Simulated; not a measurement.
**LiSn (P2/m): electronic heat capacity and spin susceptibility from the density of states**

All numbers below come from DFT PBE, scalar-relativistic, plane waves, PAW.

Plane waves to 420 eV, a k mesh through Γ of 8×12×6 on the computed 6-atom cell and Gaussian smearing (0.10 eV); no spin polarisation.

Relaxed cell: P2/m, a = 5.162 Å, b = 3.253 Å, c = 7.734 Å, α = 90.00°, β = 105.56°, γ = 90.00°, 6 atoms in the primitive cell. Whether it is the stable form of this composition wasn't checked.

The density of states at the Fermi level is 1.775 states/eV in the cell of 6 atoms (3 formula units; both spins, tetrahedra on a 12×18×9 mesh).

Task: What Sommerfeld coefficient and Pauli susceptibility does this give?

Result: Per formula unit N(E_F) = 0.592 states/eV. γ = (π²/3) k_B² N(E_F) N_A = 2.357 mJ/(mol K²) per state/eV, so γ = 1.4 mJ/(mol K²), a mole of formula units. χ_P = μ_B² N(E_F) N_A = 3.23×10⁻⁵ emu/mol per state/eV gives 1.9×10⁻⁵ emu/mol. This is the bare band result: a measured γ of the same phase is as a rule larger by a factor 1 + λ from phonons and spin fluctuations, the spin part of χ is larger by the Stoner factor, and a measured χ also holds orbital and core terms. N(E_F) at one energy is sensitive to the mesh where the density of states has sharp peaks.

Cost: 1 run of about 4 core-minutes, on Arm Neoverse V1 (shared hosts).